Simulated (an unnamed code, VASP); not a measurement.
# Cd2S: VASP and the unnamed code over several settings

```
CELL_PARAMETERS angstrom
3.88178 0.00000 0.00000
-1.94089 3.36172 0.00000
0.00000 0.00000 5.69060
ATOMIC_POSITIONS crystal
Cd 0.33333 0.66667 0.93272
Cd 0.66667 0.33333 0.57873
S 0.33333 0.66667 0.36571
```

The cell comes from a database or a generator and needn't be the stable form of this composition.

Single points on this cell with VASP 6.6.1 and the unnamed code. Each row is one pair of runs. Alike in all rows: spin: off; k mesh: 8 × 8 × 5; smearing: fermi-dirac, width 0.05 eV; the unnamed code's potentials, cutoff: unnamed-code PAW, 420 eV.

| level | VASP's potentials, cutoff | gap on the k mesh at the Fermi level (eV), VASP | gap on the k mesh at the Fermi level (eV), the unnamed code | least direct gap on the mesh (eV), VASP | least direct gap on the mesh (eV), the unnamed code | pressure (GPa), VASP | pressure (GPa), the unnamed code |
| --- | --- | --- | --- | --- | --- | --- | --- |
| PBE | VASP PAW PBE potentials, release 64 (Cd, S), 520 eV | 0.21 | 0.21 | 0.59 | 0.59 | 3.3 | 2.9 |
| LDA | VASP PAW LDA potentials, release 64 (Cd, S), 520 eV | 0.21 | 0.21 | 0.58 | 0.58 | -2.0 | -2.5 |
| PBEsol | VASP PAW PBE potentials, release 64 (Cd, S), 520 eV | 0.20 | 0.20 | 0.59 | 0.59 | 0.0 | -0.3 |

Gap on the k mesh at the fermi level (eV): the two programs differ by at most 0.003; least direct gap on the mesh (eV): the two programs differ by at most 0.002; pressure (GPa): the two programs differ by at most 0.41.

Caveats: an odd mesh through Γ misses points on the zone boundary, where band edges often lie (VASP); the PAW data sets were made with another functional, which shifts forces and pressure a little (VASP); odd divisions of the mesh miss points on the zone boundary, where band edges often lie, so the gap on the mesh can be too wide (unnamed code); the PAW data sets come from PBE, with cores solved anew for the run's functional, which leaves a small shift of forces and pressure (unnamed code).

Wall times: PBE single point in the unnamed code, 3.9 s on 2 threads; LDA single point in the unnamed code, 5.2 s on one thread; PBEsol single point in the unnamed code, 6.5 s on one thread. They ran on various Arm Neoverse and Intel Xeon processors. Each time covers all that its run computed. The hosts were shared, so the times are rough. The unnamed code was a development build.
